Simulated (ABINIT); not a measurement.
# TiAs (P6_3/mmc) in ABINIT: convergence with nband

Aim: find how far nband must go before the results for TiAs settle, at PBE. This setting moves, with any that are tied to it; all else stays.

Program: ABINIT 10.8.3 (patched build). These are calculated values, not measurements. Logs are shortened: lines on timing, memory, paths and dates and some standing lists are left out, and cuts for length are marked. The log counts tension as positive stress, the text compression.

**1. The crystal as given**

It takes space group P6_3/mmc (No. 194, hexagonal). The conventional cell has a = 3.680 Å, b = 3.680 Å, c = 6.024 Å, α = 90.00°, β = 90.00°, γ = 120.00°. Around As (site symmetry -6m2) lie 6 Ti at 2.60 Å. Ti (site symmetry -3m) has 6 As at 2.60 Å as nearest neighbours.

The cell is a database's computed one.

**2. With nband 28**

Input file run.abi:

```
# Pseudopotentials
pp_dirpath "./"
pseudos "As.GGA_PBE-JTH.xml, Ti.GGA_PBE-JTH.xml"

# Structure
acell 3*1.0 Angstrom
rprim
     3.6801875022     0.0000000000     0.0000000000
    -1.8400937511     3.1871358676     0.0000000000
     0.0000000000     0.0000000000     6.0236670400
ntypat 2
znucl 33 22
natom 4
typat 1 1 2 2
xred
     0.3333333333     0.6666666667     0.2500000000
     0.6666666667     0.3333333333     0.7500000000
     0.0000000000     0.0000000000     0.0000000000
     0.0000000000     0.0000000000     0.5000000000

# Plane-wave basis
ecut 15.0
pawecutdg 30.0
pawxcdev 0

# k points
kptopt 1
ngkpt 8 8 5
nshiftk 1
shiftk 0.0 0.0 0.0

# Exchange and correlation
ixc 11

# Bands and occupations
nband 28
occopt 6
tsmear 0.1 eV

# SCF cycle
nstep 100
tolvrs 1.0e-9

# Output
iomode 3
prtwf 0
prtden 0
prteig 0
prtebands 0
enunit 1
```

Potentials or basis: JTH PAW PBE v2.0.

Command:

```bash
abinit run.abi > log 2>&1
```

run.abo:

```text
.Version 10.8.3 of ABINIT
 Symmetries : space group P6_3/m m c (#194); Bravais hP (primitive hexag.)
================================================================================
 Values of the parameters that define the memory need of the present run
     intxc =       0    ionmov =       0      iscf =      17    lmnmax =      18
     lnmax =       6     mgfft =      40  mpssoang =       3    mqgrid =    3001
     natom =       4  nloc_mem =       2    nspden =       1   nspinor =       1
    nsppol =       1      nsym =      24    n1xccc =       1    ntypat =       2
    occopt =       6   xclevel =       2
       mpw =        1338          nfft =       29160          nkpt =          30
 PAW method is used; the additional fine FFT grid is defined by:
   mgfftf=        60    nfftf =     77760
================================================================================
================================================================================

--------------------------------------------------------------------------------
------------- Echo of variables that govern the present computation ------------
--------------------------------------------------------------------------------
 -outvars: echo values of preprocessed input variables --------
            acell      1.8897261259E+00  1.8897261259E+00  1.8897261259E+00 Bohr
              amu      7.49215900E+01  4.78800000E+01
             ecut      1.50000000E+01 Hartree
           enunit           1
              ixc          11
         kptrlatt        8    0    0      0    8    0      0    0    5
          kptrlen      5.56363718E+01
            natom           4
            nband          28
            ngfft          27      27      40
          ngfftdg          36      36      60
             nkpt          30
            nstep         100
             nsym          24
           ntypat           2
           occopt           6
        pawecutdg      3.00000000E+01 Hartree
         pawxcdev           0
           prtden           0
        prtebands           0
           prteig           0
            prtwf           0
            rprim      3.6801875022E+00  0.0000000000E+00  0.0000000000E+00
                      -1.8400937511E+00  3.1871358676E+00  0.0000000000E+00
                       0.0000000000E+00  0.0000000000E+00  6.0236670400E+00
          spgroup         194
           tolvrs      1.00000000E-09
           tsmear      3.67493222E-03 Hartree
            typat      1  1  2  2
           useylm           1
           xangst      1.8070211079E-16  2.1247572451E+00  1.5059167600E+00
                       1.8400937511E+00  1.0623786225E+00  4.5177502800E+00
                      -6.8097148331E-17 -3.5384316228E-16  0.0000000000E+00
                      -6.8097148331E-17 -3.5384316228E-16  3.0118335200E+00
            xcart      3.4147749977E-16  4.0152092772E+00  2.8457702448E+00
                       3.4772732356E+00  2.0076046386E+00  8.5373107344E+00
                      -1.2868496030E-16 -6.6866666824E-16  0.0000000000E+00
                      -1.2868496030E-16 -6.6866666824E-16  5.6915404896E+00
             xred      3.3333333333E-01  6.6666666667E-01  2.5000000000E-01
                       6.6666666667E-01  3.3333333333E-01  7.5000000000E-01
                      -7.4014868308E-17 -1.1102230246E-16  0.0000000000E+00
                      -7.4014868308E-17 -1.1102230246E-16  5.0000000000E-01
            znucl       33.00000   22.00000

================================================================================

 chkinp: Checking input parameters for consistency.

================================================================================
== DATASET  1 ==================================================================

--- !DatasetInfo
iteration_state: {dtset: 1, }
dimensions: {natom: 4, nkpt: 30, mband: 28, nsppol: 1, nspinor: 1, nspden: 1, mpw: 1338, }
cutoff_energies: {ecut:  15.0, pawecutdg:  30.0, }
electrons: {nelect:   5.40000000E+01, charge:   0.00000000E+00, occopt:   6.00000000E+00, tsmear:   3.67493222E-03, }
[... 148 lines left out ...]
       0.333333333333      0.666666666667      0.250000000000
       0.666666666667      0.333333333333      0.750000000000
      -0.000000000000     -0.000000000000      0.000000000000
      -0.000000000000     -0.000000000000      0.500000000000
 rms dE/dt=  5.4963E-29; max dE/dt=  1.3463E-28; dE/dt below (all hartree)
    1       0.000000000000      0.000000000000      0.000000000000
    2       0.000000000000     -0.000000000000      0.000000000000
    3       0.000000000000      0.000000000000      0.000000000000
    4       0.000000000000      0.000000000000      0.000000000000

 cartesian coordinates (angstrom) at end:
    1      0.00000000000000     2.12475724506666     1.50591676000000
    2      1.84009375110000     1.06237862253333     4.51775028000000
    3     -0.00000000000000    -0.00000000000000     0.00000000000000
    4     -0.00000000000000    -0.00000000000000     3.01183352000000

 cartesian forces (hartree/bohr) at end:
    1     -0.00000000000000    -0.00000000000000    -0.00000000000000
    2     -0.00000000000000     0.00000000000000    -0.00000000000000
    3     -0.00000000000000    -0.00000000000000    -0.00000000000000
    4     -0.00000000000000    -0.00000000000000    -0.00000000000000
 frms,max,avg= 9.1258656E-30 2.2353714E-29   0.000E+00  0.000E+00  0.000E+00 h/b

 cartesian forces (eV/Angstrom) at end:
    1     -0.00000000000000    -0.00000000000000    -0.00000000000000
    2     -0.00000000000000     0.00000000000000    -0.00000000000000
    3     -0.00000000000000    -0.00000000000000    -0.00000000000000
    4     -0.00000000000000    -0.00000000000000    -0.00000000000000
 frms,max,avg= 4.6927088E-28 1.1494742E-27   0.000E+00  0.000E+00  0.000E+00 e/A
 length scales=  1.889726125908  1.889726125908  1.889726125908 bohr
              =  1.000000000000  1.000000000000  1.000000000000 angstroms
 Fermi (or HOMO) energy (eV) =   7.90389   Average Vxc (eV)= -10.75460
 Eigenvalues (   eV  ) for nkpt=  30  k points:
 kpt#   1, nband= 28, wtk=  0.00313, kpt=  0.0000  0.0000  0.0000 (reduced coord)
 -49.45809  -49.43017  -27.49191  -27.49191  -27.48386  -27.48386  -27.47530  -27.47530
 -27.47327  -27.47203  -27.46390  -27.46390  -25.76354  -25.76354  -25.73757  -25.73345
 -25.73345  -25.46125   -4.92937   -2.82895    1.90443    5.00034    5.00034    6.52579
   7.67924    7.67924    7.82111    7.82111
 prteigrs : prtvol=0 or 1, do not print more k-points.

--- !EnergyTerms
iteration_state     : {dtset: 1, }
comment             : Components of total free energy in Hartree
kinetic             :  2.34922808307194E+01
hartree             :  8.55611956190205E+01
xc                  : -1.08429698730400E+01
Ewald energy        : -2.10875060601937E+02
psp_core            :  1.10834711224360E+01
local_psp           : -2.39577347771222E+02
PAW spherical_terms : -4.01447632713492E+00
internal            : -3.45172907001158E+02
'-kT*entropy'       : -2.18278077666548E-04
total_energy        : -3.45173125279235E+02
total_energy_eV     : -9.39263923370566E+03
...

--- !EnergyTermsDC
iteration_state     : {dtset: 1, }
comment             : '"Double-counting" decomposition of free energy'
band_energy         : -3.66845416966241E+01
Ewald energy        : -2.10875060601937E+02
psp_core            :  1.10834711224360E+01
xc_dc               : -8.35304149502319E+01
PAW spherical_terms : -2.51663607391961E+01
internal            : -3.45172906865553E+02
'-kT*entropy'       : -2.18278077666548E-04
total_energy_dc     : -3.45173125143631E+02
total_energy_dc_eV  : -9.39263923001567E+03
...

--- !EnergyTermsWithPAWCore
iteration_state     : {dtset: 1, }
comment             : 'Components of total free energy, including PAW core contributions'
Total energy        : -6.22970946296185E+03
Total energy DC     : -6.22970946282624E+03
Total energy (eV)   : -1.69519030396898E+05
Total energy DC (eV): -1.69519030393208E+05
...

 Cartesian components of stress tensor (hartree/bohr^3)
  sigma(1 1)= -2.10170671E-05  sigma(3 2)=  0.00000000E+00
  sigma(2 2)= -2.10170671E-05  sigma(3 1)=  0.00000000E+00
  sigma(3 3)= -8.31935735E-05  sigma(2 1)=  0.00000000E+00

-Cartesian components of stress tensor (GPa)         [Pressure=  1.2281E+00 GPa]
- sigma(1 1)= -6.18343461E-01  sigma(3 2)=  0.00000000E+00
- sigma(2 2)= -6.18343463E-01  sigma(3 1)=  0.00000000E+00
- sigma(3 3)= -2.44763944E+00  sigma(2 1)=  0.00000000E+00

== END DATASET(S) ==============================================================
================================================================================

 -outvars: echo values of variables after computation  --------
            acell      1.8897261259E+00  1.8897261259E+00  1.8897261259E+00 Bohr
           etotal     -3.4517312514E+02
            fcart     -0.0000000000E+00 -2.2353714234E-29 -0.0000000000E+00
                      -0.0000000000E+00  2.2353714234E-29 -0.0000000000E+00
                      -0.0000000000E+00 -0.0000000000E+00 -0.0000000000E+00
                      -0.0000000000E+00 -0.0000000000E+00 -0.0000000000E+00
            rprim      3.6801875022E+00  0.0000000000E+00  0.0000000000E+00
                      -1.8400937511E+00  3.1871358676E+00  0.0000000000E+00
                       0.0000000000E+00  0.0000000000E+00  6.0236670400E+00
           strten     -2.1017067056E-05 -2.1017067126E-05 -8.3193573529E-05
                       0.0000000000E+00  0.0000000000E+00  0.0000000000E+00
           xangst      1.8070211079E-16  2.1247572451E+00  1.5059167600E+00
                       1.8400937511E+00  1.0623786225E+00  4.5177502800E+00
                      -6.8097148331E-17 -3.5384316228E-16  0.0000000000E+00
                      -6.8097148331E-17 -3.5384316228E-16  3.0118335200E+00
             xred      3.3333333333E-01  6.6666666667E-01  2.5000000000E-01
                       6.6666666667E-01  3.3333333333E-01  7.5000000000E-01
                      -7.4014868308E-17 -1.1102230246E-16  0.0000000000E+00
                      -7.4014868308E-17 -1.1102230246E-16  5.0000000000E-01
 Calculation completed.
```

It took 2.6 min on 1 thread of Arm Neoverse V1, shared host; peak memory 0.13 GiB.

What came out:

```yaml
Free_energy: -9392.6392 eV
Pressure: 1.2 GPa
Band_gap_on_the_k_mesh: none (metal or under the smearing width)
Valence_electrons_inside_the_program's_atomic_spheres: As 12.77; Ti 10.17
```

**3. With nband 29**

run.abi, as its differences from that of step 2:

```diff
@@ -35,3 +35,3 @@
 # Bands and occupations
-nband 28
+nband 29
 occopt 6
```

Potentials or basis: JTH PAW PBE v2.0.

Command:

```bash
abinit run.abi > log 2>&1
```

Wall time 95 s (1 thread of Arm Neoverse V1, shared host); peak memory 0.13 GiB.

Results (log left out):

| Quantity | Value |
| --- | --- |
| Free energy | -9392.6392 eV |
| Pressure | 1.2 GPa |
| Band gap on the k mesh | none (metal or under the smearing width) |
| Valence electrons inside the program's atomic spheres | As 12.77; Ti 10.17 |

**4. With nband 30**

run.abi, as its differences from that of step 3:

```diff
@@ -35,3 +35,3 @@
 # Bands and occupations
-nband 29
+nband 30
 occopt 6
```

Command:

```bash
abinit run.abi > log 2>&1
```

Wall time 67 s (1 thread of Arm Neoverse V1, shared host); peak memory 0.13 GiB.

Results (log left out):

| Item | Value |
| --- | --- |
| Free energy | -9392.6392 eV |
| Pressure | 1.2 GPa |
| Band gap on the k mesh | none (metal or under the smearing width) |
| Valence electrons inside the program's atomic spheres | As 12.77; Ti 10.17 |

**5. With nband 32**

run.abi, as its differences from that of step 4:

```diff
@@ -35,3 +35,3 @@
 # Bands and occupations
-nband 30
+nband 32
 occopt 6
```

Command:

```bash
abinit run.abi > log 2>&1
```

Run time: 63 s. Hardware: 1 thread of Arm Neoverse V1, shared host; peak memory 0.13 GiB.

Results (log left out):

| Item | Value |
| --- | --- |
| Free energy | -9392.6392 eV |
| Pressure | 1.2 GPa |
| Band gap on the k mesh | none (metal or under the smearing width) |
| Valence electrons inside the program's atomic spheres | As 12.77; Ti 10.17 |

**6. With nband 33**

run.abi, as its differences from that of step 5:

```diff
@@ -35,3 +35,3 @@
 # Bands and occupations
-nband 32
+nband 33
 occopt 6
```

Potentials or basis: JTH PAW PBE v2.0.

Command:

```bash
abinit run.abi > log 2>&1
```

It took 70 s on 1 thread of Arm Neoverse V1, shared host; peak memory 0.13 GiB.

The run converged. Its results:

```yaml
Free_energy: -9392.6392 eV
Pressure: 1.2 GPa
Band_gap_on_the_k_mesh: none (metal or under the smearing width)
Valence_electrons_inside_the_program's_atomic_spheres: As 12.77; Ti 10.17
```

**7. With nband 37**

run.abi, as its differences from that of step 6:

```diff
@@ -35,3 +35,3 @@
 # Bands and occupations
-nband 33
+nband 37
 occopt 6
```

Command:

```bash
abinit run.abi > log 2>&1
```

Run time: 77 s. Hardware: 1 thread of Arm Neoverse V1, shared host; peak memory 0.14 GiB.

Results (log left out):

```yaml
Free_energy: -9392.6392 eV
Pressure: 1.2 GPa
Band_gap_on_the_k_mesh: none (metal or under the smearing width)
Valence_electrons_inside_the_program's_atomic_spheres: As 12.77; Ti 10.17
```

**8. With nband 43**

run.abi, as its differences from that of step 7:

```diff
@@ -35,3 +35,3 @@
 # Bands and occupations
-nband 37
+nband 43
 occopt 6
```

Command:

```bash
abinit run.abi > log 2>&1
```

Run time: 85 s. Hardware: 1 thread of Arm Neoverse V1, shared host; peak memory 0.14 GiB.

Results (log left out):

- Free energy: -9392.6392 eV
- Pressure: 1.2 GPa
- Band gap on the k mesh: none (metal or under the smearing width)
- Valence electrons inside the program's atomic spheres: As 12.77; Ti 10.17

**9. Result**

| nband | energy less the tightest run (meV/atom) | SCF cycles | CPU time (s) | peak memory (GiB) |
| --- | --- | --- | --- | --- |
| 28 | 0.00 | 41 | 150 | 0.13 |
| 29 | 0.00 | 23 | 95 | 0.13 |
| 30 | 0.00 | 15 | 67 | 0.13 |
| 32 | 0.00 | 13 | 63 | 0.13 |
| 33 | 0.00 | 14 | 70 | 0.13 |
| 37 | 0.00 | 14 | 77 | 0.14 |
| 43 | 0.00 | 13 | 85 | 0.14 |

Against the tightest run, the energy stays within 1 meV/atom from 28 on. The tightest run that finished is the yardstick and may itself not be fully converged.
